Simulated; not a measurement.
The system is PtS.

```xyz
4
Lattice="3.4945 0.0000 0.0000 0.0000 3.4945 0.0000 0.0000 0.0000 6.1163" Properties=species:S:1:pos:R:3 pbc="T T T"
Pt    0.0000    1.7472    0.0000
Pt    1.7472    0.0000    3.0581
S     0.0000    0.0000    1.5291
S     0.0000    0.0000    4.5872
```

The cell comes from a database or a generator and needn't be the stable form of this composition.

Program: an electronic-structure code. Alike in all runs: task band structure; potentials or basis built-in PAW; cell as given; smearing fermi-dirac 0.05 eV.

Q: Order these runs on this cell by their pressure, lowest first.
A. level LDA; spin off; k mesh 8 × 8 × 5; cutoff (eV) 420
B. level r2SCAN; spin SOC, no magnetisation; k mesh 6 × 6 × 4; cutoff (eV) 500
C. level BLYP; spin off; k mesh 8 × 8 × 5; cutoff (eV) 420
D. level PBEsol; spin SOC, no magnetisation; k mesh 6 × 6 × 4; cutoff (eV) 420

A: A (-6.0 GPa), D (-2.9 GPa), B (-0.1 GPa), C (10.4 GPa).

Caveats: the PAW data sets come from PBE, with cores solved anew for the run's functional, which leaves a small shift of forces and pressure; the potentials were made for another functional, which shifts forces and pressure (some runs).

Not every run made on this cell is shown here.

Wall times with 4 atoms in the input: LDA band structure, 8.7 s; BLYP band structure, 9.3 s; PBEsol band structure with spin-orbit coupling, 86 s; r2SCAN band structure with spin-orbit coupling, 2.5 min. They ran on one thread of Intel Xeon at 2.3 GHz. This isn't a like-for-like benchmark. The hosts were shared with other jobs. The program was a development build.
